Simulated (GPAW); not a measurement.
# CdSe (Cadmoselite) (P6_3mc) in GPAW: settings compared, part 2 of 3

GPAW 26.7.0. The steps go on from the part before.

## Step 4: Relaxation of cell and atoms, AM05

Input file run.py:

```python
from ase import Atoms
from ase.filters import FrechetCellFilter
from ase.io import write
from ase.optimize import BFGS
from gpaw import GPAW, PW, setup_paths

setup_paths.insert(0, '.')

atoms = Atoms(['Cd', 'Cd', 'Se', 'Se'],
              cell=[[4.3, 0.0, 0.0],
                    [-2.15, 3.7239092363, 0.0],
                    [0.0, 0.0, 7.02]],
              scaled_positions=[[0.6666666667, 0.3333333333, 0.5],
                                [0.3333333333, 0.6666666667, 0.0],
                                [0.6666666667, 0.3333333333, 0.885],
                                [0.3333333333, 0.6666666667, 0.385]],
              pbc=True)

calc = GPAW(mode=PW(600),
            xc='AM05',
            kpts={'size': (5, 5, 3), 'gamma': True},
            occupations={'name': 'fermi-dirac', 'width': 0.05},
            nbands=31,
            convergence={'density': 1e-06, 'energy': 1e-06, 'eigenstates': 1e-10},
            maxiter=150,
            txt='gpaw.txt')
atoms.calc = calc
opt = BFGS(FrechetCellFilter(atoms), trajectory='relax.traj', logfile='-')
done = opt.run(fmax=0.02, steps=40)
calc.write('gs.gpw')
write('result.traj', atoms)
print('Converged:', done)
print('Cell:', atoms.cell.cellpar().round(4))
print('Volume:', round(atoms.get_volume(), 4))
print(atoms.get_scaled_positions().round(5))
```

Potentials or basis: PAW data sets generated in the run's folder for this functional, pw.

Started as:

```sh
gpaw-setup -f AM05 Cd Se
OMP_NUM_THREADS=1 python run.py
```

gpaw.txt:

```text
__  _  _
 | _ |_)|_||  |
 |__||  | ||/\| - 26.7.0

Input parameters:
  mode=PW(ecut=600.0),
  convergence={'density': 1e-06, 'energy': 1e-06, 'eigenstates': 1e-10},
  kpts=MonkhorstPack(size=(5, 5, 3), gamma=True),
  maxiter=150,
  nbands=31,
  occupations=Occupations(name='fermi-dirac', width=0.05),
  xc=XC(name='AM05')

Diagonalizing LCAO Hamiltonian
Converting LCAO to pw mode

            Se

        Se  Cd

        Cd

Atoms  # Å, Bohr magnetons
|   | symbol |         x |        y |        z |    initial magnetic moments |
|---|--------|-----------|----------|----------|-----------------------------|
| 0 |     Cd |  2.150000 | 1.241303 | 3.510000 | ( 0.0000,  0.0000,  0.0000) |
| 1 |     Cd | -0.000000 | 2.482606 | 0.000000 | ( 0.0000,  0.0000,  0.0000) |
| 2 |     Se |  2.150000 | 1.241303 | 6.212700 | ( 0.0000,  0.0000,  0.0000) |
| 3 |     Se | -0.000000 | 2.482606 | 2.702700 | ( 0.0000,  0.0000,  0.0000) |

Unit cell  # Å
| periodic |         x |        y |        z |  lengths |     angles |
|----------|-----------|----------|----------|----------|------------|
|      yes |  4.300000 | 0.000000 | 0.000000 | 4.300000 |  90.000000 |
|      yes | -2.150000 | 3.723909 | 0.000000 | 4.300000 |  90.000000 |
|      yes |  0.000000 | 0.000000 | 7.020000 | 7.020000 | 120.000000 |

Number of symmetries: 6
Symmetry operations  # r_c * U_cc + t_c -> r_c
|   | kind |            matrix            |
|---|------|------------------------------|
| 0 |  σ   |  1, 1, 0,  0,-1, 0,  0, 0, 1 |
| 1 |  E   |  1, 0, 0,  0, 1, 0,  0, 0, 1 |
| 2 |  C3  |  0, 1, 0, -1,-1, 0,  0, 0, 1 |
| 3 |  σ   |  0,-1, 0, -1, 0, 0,  0, 0, 1 |
| 4 |  σ   | -1, 0, 0,  1, 1, 0,  0, 0, 1 |
| 5 |  C3  | -1,-1, 0,  1, 0, 0,  0, 0, 1 |
[... 190 lines left out ...]
Gap: 0.673 eV
Transition (v -> c):
  (s=0, k=0, n=17, [0.00, 0.00, 0.00]) -> (s=0, k=0, n=18, [0.00, 0.00, 0.00])
No difference between direct/indirect transitions

Stress tensor  # eV/Ang^3
|         x |         y |         z |
|-----------|-----------|-----------|
| -0.006902 |  0.000000 | -0.000000 |
|  0.000000 | -0.006902 |  0.000000 |
| -0.000000 |  0.000000 |  0.004293 |

Forces  # eV/Ang
|        x |       y |        z |
|----------|---------|----------|
| -0.00000 | 0.00000 |  0.26255 |  # Cd   0
|  0.00000 | 0.00000 |  0.26257 |  # Cd   1
| -0.00000 | 0.00000 | -0.26263 |  # Se   2
|  0.00000 | 0.00000 | -0.26262 |  # Se   3

Interpolating wave functions to new cell

            Se

        Se  Cd

        Cd

Atoms  # Å, Bohr magnetons
|   | symbol |         x |        y |        z |    initial magnetic moments |
|---|--------|-----------|----------|----------|-----------------------------|
| 0 |     Cd |  2.151490 | 1.242163 | 3.512237 | ( 0.0000,  0.0000,  0.0000) |
| 1 |     Cd | -0.000000 | 2.484327 | 0.003749 | ( 0.0000,  0.0000,  0.0000) |
| 2 |     Se |  2.151490 | 1.242163 | 6.206274 | ( 0.0000,  0.0000,  0.0000) |
| 3 |     Se | -0.000000 | 2.484327 | 2.697786 | ( 0.0000,  0.0000,  0.0000) |

Unit cell  # Å
[... 234 lines left out ...]
Atoms  # Å, Bohr magnetons
|   | symbol |         x |        y |        z |    initial magnetic moments |
|---|--------|-----------|----------|----------|-----------------------------|
| 0 |     Cd |  2.161117 | 1.247722 | 3.527408 | ( 0.0000,  0.0000,  0.0000) |
| 1 |     Cd | -0.000000 | 2.495443 | 0.028563 | ( 0.0000,  0.0000,  0.0000) |
| 2 |     Se |  2.161117 | 1.247722 | 6.164387 | ( 0.0000,  0.0000,  0.0000) |
| 3 |     Se | -0.000000 | 2.495443 | 2.665541 | ( 0.0000,  0.0000,  0.0000) |

Unit cell  # Å
| periodic |         x |        y |         z |  lengths |     angles |
|----------|-----------|----------|-----------|----------|------------|
|      yes |  4.322234 | 0.000000 | -0.000000 | 4.322234 |  90.000000 |
|      yes | -2.161117 | 3.743165 |  0.000000 | 4.322234 |  90.000000 |
|      yes |  0.000000 | 0.000000 |  6.997692 | 6.997692 | 120.000000 |

Number of symmetries: 6
Symmetry operations  # r_c * U_cc + t_c -> r_c
|   | kind |            matrix            |
|---|------|------------------------------|
| 0 |  σ   |  1, 1, 0,  0,-1, 0,  0, 0, 1 |
| 1 |  E   |  1, 0, 0,  0, 1, 0,  0, 0, 1 |
| 2 |  C3  |  0, 1, 0, -1,-1, 0,  0, 0, 1 |
| 3 |  σ   |  0,-1, 0, -1, 0, 0,  0, 0, 1 |
| 4 |  σ   | -1, 0, 0,  1, 1, 0,  0, 0, 1 |
| 5 |  C3  | -1,-1, 0,  1, 0, 0,  0, 0, 1 |
[... 219 lines left out ...]
Atoms  # Å, Bohr magnetons
|   | symbol |         x |        y |        z |    initial magnetic moments |
|---|--------|-----------|----------|----------|-----------------------------|
| 0 |     Cd |  2.160304 | 1.247252 | 3.526780 | ( 0.0000,  0.0000,  0.0000) |
| 1 |     Cd | -0.000000 | 2.494504 | 0.026575 | ( 0.0000,  0.0000,  0.0000) |
| 2 |     Se |  2.160304 | 1.247252 | 6.168784 | ( 0.0000,  0.0000,  0.0000) |
| 3 |     Se | -0.000000 | 2.494504 | 2.668577 | ( 0.0000,  0.0000,  0.0000) |

Unit cell  # Å
| periodic |         x |         y |         z |  lengths |     angles |
|----------|-----------|-----------|-----------|----------|------------|
|      yes |  4.320607 | -0.000000 | -0.000000 | 4.320607 |  90.000000 |
|      yes | -2.160304 |  3.741756 |  0.000000 | 4.320607 |  90.000000 |
|      yes |  0.000000 |  0.000000 |  7.000413 | 7.000413 | 120.000000 |

Number of symmetries: 6
Symmetry operations  # r_c * U_cc + t_c -> r_c
|   | kind |            matrix            |
|---|------|------------------------------|
| 0 |  σ   |  1, 1, 0,  0,-1, 0,  0, 0, 1 |
| 1 |  E   |  1, 0, 0,  0, 1, 0,  0, 0, 1 |
| 2 |  C3  |  0, 1, 0, -1,-1, 0,  0, 0, 1 |
| 3 |  σ   |  0,-1, 0, -1, 0, 0,  0, 0, 1 |
| 4 |  σ   | -1, 0, 0,  1, 1, 0,  0, 0, 1 |
| 5 |  C3  | -1,-1, 0,  1, 0, 0,  0, 0, 1 |
[... 217 lines left out ...]
Atoms  # Å, Bohr magnetons
|   | symbol |         x |        y |        z |    initial magnetic moments |
|---|--------|-----------|----------|----------|-----------------------------|
| 0 |     Cd |  2.160257 | 1.247225 | 3.527448 | ( 0.0000,  0.0000,  0.0000) |
| 1 |     Cd | -0.000000 | 2.494450 | 0.026635 | ( 0.0000,  0.0000,  0.0000) |
| 2 |     Se |  2.160257 | 1.247225 | 6.169799 | ( 0.0000,  0.0000,  0.0000) |
| 3 |     Se | -0.000000 | 2.494450 | 2.668984 | ( 0.0000,  0.0000,  0.0000) |

Unit cell  # Å
| periodic |         x |        y |        z |  lengths |     angles |
|----------|-----------|----------|----------|----------|------------|
|      yes |  4.320514 | 0.000000 | 0.000000 | 4.320514 |  90.000000 |
|      yes | -2.160257 | 3.741675 | 0.000000 | 4.320514 |  90.000000 |
|      yes |  0.000000 | 0.000000 | 7.001628 | 7.001628 | 120.000000 |

Number of symmetries: 6
Symmetry operations  # r_c * U_cc + t_c -> r_c
|   | kind |            matrix            |
|---|------|------------------------------|
| 0 |  σ   |  1, 1, 0,  0,-1, 0,  0, 0, 1 |
| 1 |  E   |  1, 0, 0,  0, 1, 0,  0, 0, 1 |
| 2 |  C3  |  0, 1, 0, -1,-1, 0,  0, 0, 1 |
| 3 |  σ   |  0,-1, 0, -1, 0, 0,  0, 0, 1 |
| 4 |  σ   | -1, 0, 0,  1, 1, 0,  0, 0, 1 |
| 5 |  C3  | -1,-1, 0,  1, 0, 0,  0, 0, 1 |
[... 215 lines left out ...]
Atoms  # Å, Bohr magnetons
|   | symbol |         x |        y |        z |    initial magnetic moments |
|---|--------|-----------|----------|----------|-----------------------------|
| 0 |     Cd |  2.159698 | 1.246902 | 3.541374 | ( 0.0000,  0.0000,  0.0000) |
| 1 |     Cd | -0.000000 | 2.493805 | 0.029183 | ( 0.0000,  0.0000,  0.0000) |
| 2 |     Se |  2.159698 | 1.246902 | 6.187415 | ( 0.0000,  0.0000,  0.0000) |
| 3 |     Se | -0.000000 | 2.493805 | 2.675199 | ( 0.0000,  0.0000,  0.0000) |

Unit cell  # Å
| periodic |         x |         y |        z |  lengths |     angles |
|----------|-----------|-----------|----------|----------|------------|
|      yes |  4.319397 | -0.000000 | 0.000000 | 4.319397 |  90.000000 |
|      yes | -2.159698 |  3.740707 | 0.000000 | 4.319397 |  90.000000 |
|      yes |  0.000000 |  0.000000 | 7.024403 | 7.024403 | 120.000000 |

Number of symmetries: 6
Symmetry operations  # r_c * U_cc + t_c -> r_c
|   | kind |            matrix            |
|---|------|------------------------------|
| 0 |  σ   |  1, 1, 0,  0,-1, 0,  0, 0, 1 |
| 1 |  E   |  1, 0, 0,  0, 1, 0,  0, 0, 1 |
| 2 |  C3  |  0, 1, 0, -1,-1, 0,  0, 0, 1 |
| 3 |  σ   |  0,-1, 0, -1, 0, 0,  0, 0, 1 |
| 4 |  σ   | -1, 0, 0,  1, 1, 0,  0, 0, 1 |
| 5 |  C3  | -1,-1, 0,  1, 0, 0,  0, 0, 1 |
[... 189 lines left out ...]
Gap: 0.624 eV
Transition (v -> c):
  (s=0, k=0, n=17, [0.00, 0.00, 0.00]) -> (s=0, k=0, n=18, [0.00, 0.00, 0.00])
No difference between direct/indirect transitions

Stress tensor  # eV/Ang^3
|         x |         y |         z |
|-----------|-----------|-----------|
|  0.000597 | -0.000000 | -0.000000 |
|  0.000000 |  0.000597 | -0.000000 |
| -0.000000 | -0.000000 |  0.000243 |

Forces  # eV/Ang
|        x |        y |        z |
|----------|----------|----------|
|  0.00000 |  0.00000 |  0.00957 |  # Cd   0
|  0.00000 |  0.00000 |  0.00943 |  # Cd   1
| -0.00000 |  0.00000 | -0.00956 |  # Se   2
|  0.00000 | -0.00000 | -0.00940 |  # Se   3

# Writing to gs.gpw (mode='')
```

It took 97 s on 1 thread of AMD EPYC 7R13 (Zen 3), shared host; peak memory 0.25 GiB.

Results:

| Item | Value |
| --- | --- |
| Free energy | -11.7519 eV |
| Relaxed volume | 28.37 Å³/atom |
| Relaxed cell | a = 4.319 Å, b = 4.319 Å, c = 7.024 Å, α = 90.00°, β = 90.00°, γ = 120.00° |
| Space group after relaxing (to 0.05 Å) | P6_3mc (No. 186) |
| Energy gained by relaxing | 4.9 meV/atom |
| Ionic steps | 6 |
| Pressure after relaxing | -0.1 GPa |
| Largest force after relaxing | 0.010 eV/Å |
| Band gap on the k mesh | 0.62 eV, direct |

Forces in eV/Å, atoms in the order of the input:
```
Cd   0.000  0.000  0.010
Cd   0.000  0.000  0.009
Se   0.000  0.000 -0.010
Se   0.000  0.000 -0.009
```

The path:
```csv
step,energy change (eV),largest force (eV/Å),pressure (GPa),volume (Å³)
1,0.0000,0.2626,0.51,112.41
2,-0.0049,0.2298,0.43,112.52
3,-0.0189,0.0155,0.05,113.21
4,-0.0191,0.0075,0.07,113.17
5,-0.0191,0.0083,0.06,113.19
6,-0.0194,0.0096,-0.08,113.50
```

Final structure:
```
Cd Se
1.0
     4.31940    0.00000    0.00000
    -2.15970    3.74071    0.00000
     0.00000    0.00000    7.02440
Cd Se
2 2
Direct
  0.66667 0.33333 0.50415
  0.33333 0.66667 0.00415
  0.66667 0.33333 0.88085
  0.33333 0.66667 0.38084
```

Caveat: the real-space grid changes only in steps as the cell moves. A hybrid or GW would open this gap; AM05 tends to underestimate it.

(Continued in part 3 of 3.)
